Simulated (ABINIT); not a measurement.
# TePd (P6_3/mmc) in ABINIT: further runs, part 2 of 2

ABINIT 10.8.3 (patched build). Earlier steps stand in the parts before.

### Step 3. Single point, PBEsol

Contents of run.abi:

```
# Pseudopotentials
pp_dirpath "./"
pseudos "Te.upf, Pd.upf"

# Structure
acell 7.8463318421 7.8463318421 10.7183376063
rprim
     1.0000000000     0.0000000000     0.0000000000
    -0.5000000000     0.8660254038     0.0000000000
     0.0000000000     0.0000000000     1.0000000000
ntypat 2
znucl 52 46
natom 4
typat 1 1 2 2
xcart
     2.0760500002     1.1986080262     4.2539250000
    -0.0000000002     2.3972160529     1.4179750000
     0.0000000000     0.0000000000     2.8359500000
     0.0000000000     0.0000000000     0.0000000000 Angstrom

# Plane-wave basis
ecut 37.0

# k points
kptopt 1
ngkpt 5 5 4
nshiftk 1
shiftk 0.0 0.0 0.0

# Exchange and correlation
ixc -116133

# Bands and occupations
nband 41
occopt 3
tsmear 0.00183747

# SCF cycle
nstep 100
tolvrs 1.0e-10

# Output
iomode 3
prtwf 0
prtden 0
prteig 0
prtebands 0
enunit 1
```

Potentials or basis: PseudoDojo NC SR PBEsol v0.4.1 standard.

Run with:

```sh
$ abinit run.abi > log 2>&1
```

run.abo:

```text
.Version 10.8.3 of ABINIT
 Symmetries : space group P6_3/m m c (#194); Bravais hP (primitive hexag.)
================================================================================
 Values of the parameters that define the memory need of the present run
     intxc =       0    ionmov =       0      iscf =       7    lmnmax =       6
     lnmax =       6     mgfft =      60  mpssoang =       3    mqgrid =    3001
     natom =       4  nloc_mem =       1    nspden =       1   nspinor =       1
    nsppol =       1      nsym =      24    n1xccc =    2501    ntypat =       2
    occopt =       3   xclevel =       2
       mpw =        6167          nfft =      121500          nkpt =          15
================================================================================
================================================================================

--------------------------------------------------------------------------------
------------- Echo of variables that govern the present computation ------------
--------------------------------------------------------------------------------
 -outvars: echo values of preprocessed input variables --------
            acell      7.8463318421E+00  7.8463318421E+00  1.0718337606E+01 Bohr
              amu      1.27600000E+02  1.06420000E+02
             ecut      3.70000000E+01 Hartree
           enunit           1
              ixc     -116133
         kptrlatt        5    0    0      0    5    0      0    0    4
          kptrlen      3.92316592E+01
            natom           4
            nband          41
            ngfft          45      45      60
             nkpt          15
            nstep         100
             nsym          24
           ntypat           2
           occopt           3
           prtden           0
        prtebands           0
           prteig           0
            prtwf           0
            rprim      1.0000000000E+00  0.0000000000E+00  0.0000000000E+00
                      -5.0000000000E-01  8.6602540380E-01  0.0000000000E+00
                       0.0000000000E+00  0.0000000000E+00  1.0000000000E+00
          spgroup         194
           tolvrs      1.00000000E-10
           tsmear      1.83747000E-03 Hartree
            typat      1  1  2  2
           xangst      2.0760499993E+00  1.1986080268E+00  4.2539249990E+00
                       6.9873859305E-10  2.3972160523E+00  1.4179750010E+00
[... 150 lines left out ...]
 frms,max,avg= 3.6885556E-25 7.8246080E-25   0.000E+00  0.000E+00  0.000E+00 e/A
 length scales=  7.846331842100  7.846331842100 10.718337606300 bohr
              =  4.152099997205  4.152099997205  5.671899996171 angstroms
 Fermi (or HOMO) energy (eV) =   9.05698   Average Vxc (eV)= -11.98661
 Eigenvalues (   eV  ) for nkpt=  15  k points:
 kpt#   1, nband= 41, wtk=  0.01000, kpt=  0.0000  0.0000  0.0000 (reduced coord)
 -75.55110  -75.53871  -41.38993  -41.35389  -41.35389  -41.33818  -41.33818  -41.22733
 -28.46524  -28.46524  -28.46073  -28.46038  -28.45957  -28.45957  -28.45759  -28.45759
 -28.45363  -28.45363   -4.47936   -2.09830    2.48657    3.58208    3.58208    4.53701
   5.36223    5.36223    5.80984    5.80984    6.87308    6.87308    7.94013    7.94013
   8.77271    9.51652   10.82281   10.82281   11.33304   12.31989   14.24779   14.24779
  17.25459
 prteigrs : prtvol=0 or 1, do not print more k-points.

--- !EnergyTerms
iteration_state     : {dtset: 1, }
comment             : Components of total free energy in Hartree
kinetic             :  2.05238925300830E+02
hartree             :  1.13932566633086E+02
xc                  : -8.98549628611168E+01
Ewald energy        : -3.10573159686219E+02
psp_core            :  1.49928409755059E+01
local_psp           : -3.55604241609416E+02
non_local_psp       : -5.72662309615182E+01
internal            : -4.79134262208848E+02
'-kT*entropy'       : -6.05192201527870E-04
total_energy        : -4.79134867401049E+02
total_energy_eV     : -1.30379239407668E+04
band_energy         : -4.48532703036662E+01
...

 Cartesian components of stress tensor (hartree/bohr^3)
  sigma(1 1)=  2.41272147E-05  sigma(3 2)=  0.00000000E+00
  sigma(2 2)=  2.41272138E-05  sigma(3 1)=  0.00000000E+00
  sigma(3 3)=  5.73453406E-05  sigma(2 1)=  0.00000000E+00

-Cartesian components of stress tensor (GPa)         [Pressure= -1.0356E+00 GPa]
- sigma(1 1)=  7.09847164E-01  sigma(3 2)=  0.00000000E+00
- sigma(2 2)=  7.09847136E-01  sigma(3 1)=  0.00000000E+00
- sigma(3 3)=  1.68715817E+00  sigma(2 1)=  0.00000000E+00

== END DATASET(S) ==============================================================
================================================================================

 -outvars: echo values of variables after computation  --------
            acell      7.8463318421E+00  7.8463318421E+00  1.0718337606E+01 Bohr
           etotal     -4.7913486740E+02
            fcart     -8.7852157033E-27 -1.5216439953E-26 -0.0000000000E+00
                       8.7852157033E-27  1.5216439953E-26 -0.0000000000E+00
                      -0.0000000000E+00 -0.0000000000E+00 -0.0000000000E+00
                      -0.0000000000E+00 -0.0000000000E+00 -0.0000000000E+00
            rprim      1.0000000000E+00  0.0000000000E+00  0.0000000000E+00
                      -5.0000000000E-01  8.6602540380E-01  0.0000000000E+00
                       0.0000000000E+00  0.0000000000E+00  1.0000000000E+00
           strten      2.4127214695E-05  2.4127213751E-05  5.7345340567E-05
                       0.0000000000E+00  0.0000000000E+00  0.0000000000E+00
           xangst      2.0760499993E+00  1.1986080268E+00  4.2539249990E+00
                       6.9873859305E-10  2.3972160523E+00  1.4179750010E+00
                       6.9873905529E-10  1.2012615849E-09  2.8359500000E+00
                       6.9873905529E-10  1.2012615849E-09  1.9146554088E-09
             xred      6.6666666700E-01  3.3333333367E-01  7.5000000034E-01
                       3.3333333367E-01  6.6666666700E-01  2.5000000034E-01
                       3.3532134477E-10  3.3407128915E-10  5.0000000034E-01
                       3.3532134477E-10  3.3407128915E-10  3.3756861195E-10
 Calculation completed.
```

Run time: 2.3 min. Hardware: 1 thread of Intel Xeon 6975P-C (Granite Rapids), shared host; peak memory 0.14 GiB.

Results:

```yaml
Free_energy: -13037.9239 eV
Pressure: -1.0 GPa
Band_gap_on_the_k_mesh: none (metal or under the smearing width)
Valence_electrons_inside_the_program's_atomic_spheres: Te 11.91; Pd 15.30
```

Spin-orbit coupling is left out, which matters for the levels of Te.

### Step 4. Single point, LDA

Contents of run.abi:

```
pp_dirpath "./"
pseudos "Te.upf, Pd.upf"

acell 3*1.0
rprim
     7.8463318421     0.0000000000     0.0000000000
    -3.9231659210     6.7951227018     0.0000000000
     0.0000000000     0.0000000000    10.7183376063
ntypat 2
znucl 52 46
natom 4
typat 1 1 2 2
xred
     0.6666666667     0.3333333333     0.7500000000
     0.3333333333     0.6666666667     0.2500000000
     0.0000000000     0.0000000000     0.5000000000
     0.0000000000     0.0000000000     0.0000000000

ecut 39.0

kptopt 1
ngkpt 5 5 4
nshiftk 1
shiftk 0.0 0.0 0.0

ixc 7

nband 51
occopt 3
tsmear 0.00183747

nstep 100
tolvrs 1.0e-10

iomode 3
prtwf 0
prtden 0
prteig 0
prtebands 0
enunit 2
```

Potentials or basis: PseudoDojo NC SR LDA v0.4 stringent.

Run with:

```sh
$ abinit run.abi > log 2>&1
```

run.abo:

```text
.Version 10.8.3 of ABINIT
 Symmetries : space group P6_3/m m c (#194); Bravais hP (primitive hexag.)
================================================================================
 Values of the parameters that define the memory need of the present run
     intxc =       0    ionmov =       0      iscf =       7    lmnmax =       6
     lnmax =       6     mgfft =      64  mpssoang =       3    mqgrid =    3014
     natom =       4  nloc_mem =       1    nspden =       1   nspinor =       1
    nsppol =       1      nsym =      24    n1xccc =    2501    ntypat =       2
    occopt =       3   xclevel =       1
       mpw =        6670          nfft =      147456          nkpt =          15
================================================================================
================================================================================

--------------------------------------------------------------------------------
------------- Echo of variables that govern the present computation ------------
[... 250 lines left out ...]
 -outvars: echo values of variables after computation  --------
            acell      1.0000000000E+00  1.0000000000E+00  1.0000000000E+00 Bohr
           etotal     -8.3188376376E+02
            fcart      3.7752325019E-28  9.3115637813E-28 -3.9252898311E-31
                      -3.0882172663E-28 -7.3314174179E-28  3.9252898311E-31
                      -3.4685891163E-29 -9.9665174104E-29 -0.0000000000E+00
                      -3.4015632396E-29 -9.8349462234E-29 -0.0000000000E+00
            rprim      7.8463318421E+00  0.0000000000E+00  0.0000000000E+00
                      -3.9231659210E+00  6.7951227018E+00  0.0000000000E+00
                       0.0000000000E+00  0.0000000000E+00  1.0718337606E+01
           strten      5.5803846374E-04  5.5803846358E-04  5.9354570506E-04
                       0.0000000000E+00  0.0000000000E+00 -2.1488575889E-13
           xangst      2.0760499986E+00  1.1986080255E+00  4.2539249971E+00
                       1.7638791368E-11  2.3972160511E+00  1.4179749990E+00
                      -2.3048785088E-16 -3.9921666824E-16  2.8359499981E+00
                      -2.3048785088E-16 -3.9921666824E-16  1.5742684923E-16
             xred      6.6666666667E-01  3.3333333333E-01  7.5000000000E-01
                       3.3333333333E-01  6.6666666667E-01  2.5000000000E-01
                      -1.1102230246E-16 -1.1102230246E-16  5.0000000000E-01
                      -1.1102230246E-16 -1.1102230246E-16  2.7755575616E-17
 Calculation completed.
```

Run time: 3.9 min. Hardware: 1 thread of Arm Neoverse V1, shared host; peak memory 0.16 GiB.

What came out:

* Free energy: -22636.7104 eV
* Pressure: -16.8 GPa
* Band gap on the k mesh: none (metal or under the smearing width)
* Valence electrons inside the program's atomic spheres: Te 19.91; Pd 15.29

Caveat: so large a pressure means that the cell lies far from this level's equilibrium, or that cutoff or potentials fall short. Spin-orbit coupling is left out, which matters for the levels of Te.
